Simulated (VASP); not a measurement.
The system is Ti2O.

```
Ti O
1.0
     2.87994    0.00000    0.00000
    -1.43997    2.49410    0.00000
     0.00000    0.00000    4.64930
Ti O
2 1
Cartesian
  0.0000 1.6627 3.3534
  1.4400 0.8314 1.2959
  0.0000 0.0000 0.0000
```

The cell isn't the ideal one: volume scaled by 0.96.

| Item | Value |
| --- | --- |
| Program | VASP 6.6.1 |
| Task | relaxation of the atoms |
| Functional | PBE |
| Dispersion | ULG |
| Potentials or basis | VASP PAW PBE potentials, release 64 (Ti, O) |
| Cutoff | 500 eV |
| k mesh | 10 × 10 × 6 |
| Occupations | tetrahedron |
| Spin | no spin polarisation |

At the start: pressure 20.9 GPa; volume 11.13 Å³/atom.

**Question.** Where does the relaxation end?

**Answer.** Over 4 steps the energy falls by 7.9 meV/atom; space group P-3m1 (No. 164, to 0.05 Å).

The path:
```csv
step,energy change (eV),largest force (eV/Å),pressure (GPa)
1,0.0000,0.7172,20.93
2,-0.0235,0.1173,21.79
3,-0.0238,0.0294,21.65
4,-0.0238,0.0017,21.63
```

Final structure:
```
CELL_PARAMETERS angstrom
2.87994 0.00000 0.00000
-1.43997 2.49410 0.00000
0.00000 0.00000 4.64930
ATOMIC_POSITIONS crystal
Ti 0.33333 0.66667 0.72761
Ti 0.66667 0.33333 0.27239
O 0.00000 0.00000 0.00000
```

Caveat: atom-pairwise D2, TS and ULG terms overbind metals; pairwise dispersion overbinds metals, which lowers pressure and volume; tetrahedron occupations give inexact forces and stress in metals.

Run time: the VASP run behind this (3 atoms in its input) needed 38 s (wall time) on one MPI rank of Intel Xeon Platinum 8559C (Emerald Rapids). The command was `mpirun -np 1 vasp_std > vasp.out`. The host was shared with other jobs.
